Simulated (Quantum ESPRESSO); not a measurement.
# AlIr (Pm-3m) in Quantum ESPRESSO: further runs, part 2 of 2

Quantum ESPRESSO 7.5. The steps go on from the part before.

## Step 5: Single point, LDA, 13.16 Å³/atom

pw.in reads:

```
&CONTROL
  calculation = 'scf'
  prefix = 'pwscf'
  outdir = './tmp'
  pseudo_dir = './pseudo'
  tstress = .true.
  disk_io = 'nowf'
/
&SYSTEM
  ibrav = 0
  nat = 2
  ntyp = 2
  ecutwfc = 45
  ecutrho = 360
  nbnd = 15
  occupations = 'smearing'
  smearing = 'fd'
  degauss = 0.00367493
/
&ELECTRONS
  conv_thr = 4d-10
  electron_maxstep = 120
  mixing_beta = 0.5
/
ATOMIC_SPECIES
Ir   192.2170 ir_lda_v1.2.uspp.F.UPF
Al    26.9815 al_lda_v1.uspp.F.UPF
CELL_PARAMETERS angstrom
   2.9744565609    0.0000000000    0.0000000000
   0.0000000000    2.9744565609    0.0000000000
   0.0000000000    0.0000000000    2.9744565609
ATOMIC_POSITIONS crystal
Ir     0.5000000000    0.5000000000    0.5000000000
Al     0.0000000000    0.0000000000    0.0000000000
K_POINTS automatic
9 9 9 0 0 0
```

The run is started by

```sh
> OMP_NUM_THREADS=1 mpirun -n 2 pw.x -nk 2 -in pw.in > pw.out
```

Wall time 5.1 s (2 MPI ranks of Intel Xeon Platinum 8375C at 2.90GHz (Ice Lake), shared host); peak memory 0.2 GiB.

It converged, with:

```
Free energy            : -2566.9642 eV
Pressure               : -1.1 GPa
Band gap on the k mesh : none (metal or under the smearing width)
```

## Step 6: Single point, LDA, 13.43 Å³/atom

pw.in: that of step 5 with these lines changed.

```diff
@@ -28,5 +28,5 @@
 CELL_PARAMETERS angstrom
-   2.9744565609    0.0000000000    0.0000000000
-   0.0000000000    2.9744565609    0.0000000000
-   0.0000000000    0.0000000000    2.9744565609
+   2.9945548500    0.0000000000    0.0000000000
+   0.0000000000    2.9945548500    0.0000000000
+   0.0000000000    0.0000000000    2.9945548500
 ATOMIC_POSITIONS crystal
```

Potentials or basis: GBRV 1.5 LDA.

The run is started by

```sh
> OMP_NUM_THREADS=1 mpirun -n 2 pw.x -nk 2 -in pw.in > pw.out
```

Run time: 5.5 s. Hardware: 2 MPI ranks of Intel Xeon Platinum 8375C at 2.90GHz (Ice Lake), shared host; peak memory 0.22 GiB.

It converged, with:

* Free energy: -2566.9524 eV
* Pressure: -6.0 GPa
* Band gap on the k mesh: none (metal or under the smearing width)

## Step 7: Single point, LDA, 13.70 Å³/atom

pw.in: that of step 6 with these lines changed.

```diff
@@ -28,5 +28,5 @@
 CELL_PARAMETERS angstrom
-   2.9945548500    0.0000000000    0.0000000000
-   0.0000000000    2.9945548500    0.0000000000
-   0.0000000000    0.0000000000    2.9945548500
+   3.0143869170    0.0000000000    0.0000000000
+   0.0000000000    3.0143869170    0.0000000000
+   0.0000000000    0.0000000000    3.0143869170
 ATOMIC_POSITIONS crystal
```

The run is started by

```sh
> OMP_NUM_THREADS=1 mpirun -n 2 pw.x -nk 2 -in pw.in > pw.out
```

Run time: 5.9 s. Hardware: 2 MPI ranks of Intel Xeon Platinum 8375C at 2.90GHz (Ice Lake), shared host; peak memory 0.22 GiB.

It converged, with:

```
Free energy            : -2566.9251 eV
Pressure               : -10.4 GPa
Band gap on the k mesh : none (metal or under the smearing width)
```

## Step 8: Single point, LDA, 13.96 Å³/atom

pw.in: that of step 7 with these lines changed.

```diff
@@ -28,5 +28,5 @@
 CELL_PARAMETERS angstrom
-   3.0143869170    0.0000000000    0.0000000000
-   0.0000000000    3.0143869170    0.0000000000
-   0.0000000000    0.0000000000    3.0143869170
+   3.0339614065    0.0000000000    0.0000000000
+   0.0000000000    3.0339614065    0.0000000000
+   0.0000000000    0.0000000000    3.0339614065
 ATOMIC_POSITIONS crystal
```

The run is started by

```sh
> OMP_NUM_THREADS=1 mpirun -n 2 pw.x -nk 2 -in pw.in > pw.out
```

Run time: 6.1 s. Hardware: 2 MPI ranks of Intel Xeon Platinum 8375C at 2.90GHz (Ice Lake), shared host; peak memory 0.22 GiB.

It converged, with:

```
Free energy            : -2566.8839 eV
Pressure               : -14.3 GPa
Band gap on the k mesh : none (metal or under the smearing width)
```

## Step 9: Single point, LDA, 14.23 Å³/atom

pw.in: that of step 8 with these lines changed.

```diff
@@ -28,5 +28,5 @@
 CELL_PARAMETERS angstrom
-   3.0339614065    0.0000000000    0.0000000000
-   0.0000000000    3.0339614065    0.0000000000
-   0.0000000000    0.0000000000    3.0339614065
+   3.0532865225    0.0000000000    0.0000000000
+   0.0000000000    3.0532865225    0.0000000000
+   0.0000000000    0.0000000000    3.0532865225
 ATOMIC_POSITIONS crystal
```

Potentials or basis: GBRV 1.5 LDA.

The run is started by

```sh
> OMP_NUM_THREADS=1 mpirun -n 2 pw.x -nk 2 -in pw.in > pw.out
```

It took 6.2 s on 2 MPI ranks of Intel Xeon Platinum 8375C at 2.90GHz (Ice Lake), shared host; peak memory 0.22 GiB.

The run converged. Its results:

```yaml
Free_energy: -2566.8306 eV
Pressure: -17.7 GPa
Band_gap_on_the_k_mesh: none (metal or under the smearing width)
```

## Step 10: Equation of state, LDA

No new run: the results of the series are fitted here.

What came out:

```
Equilibrium volume                      : 13.11 Å³/atom
Bulk modulus                            : 259 GPa
Pressure derivative of the bulk modulus : 4.6
```

Energy against volume, from the lowest point:
```
volume (Å³/atom)  energy (meV/atom)
          12.621              15.34
          12.890               2.81
          13.158               0.00
          13.427               5.93
          13.695              19.57
          13.964              40.14
          14.232              66.84
```

The run has no spin-orbit coupling, so splittings on Ir are missing.

## Step 11: The reference run

An earlier run on the cell as given: functional PBEsol; potentials or basis GBRV 1.5 PBEsol; cutoff 612 eV; density cutoff 4898 eV; k mesh 9 × 9 × 9; occupations fermi-dirac, width 0.05 eV; no spin polarisation.

* Pressure: -1.3 GPa
* Band gap on the k mesh: none (metal or under the smearing width)

## Step 12: The runs side by side

| task | level | potentials or basis | form of the LDA correlation | gap on the mesh (eV) | pressure (GPa) |
| --- | --- | --- | --- | --- | --- |
| band structure | PBEsol | GBRV 1.5 PBEsol | - | none | -1.3 |
| equation of state | LDA | GBRV 1.5 LDA | PZ81 | - | - |
| single point | PBEsol | GBRV 1.5 PBEsol | - | none | -1.3 |

Alike in all rows: no spin polarisation; cell as given; k mesh 9 × 9 × 9; cutoff (eV) 612; smearing fermi-dirac 0.05 eV.

Caveats: spin-orbit coupling is left out, which moves the levels of the heavy elements (some runs).

Absolute energies hang on the potentials; compare differences alone.
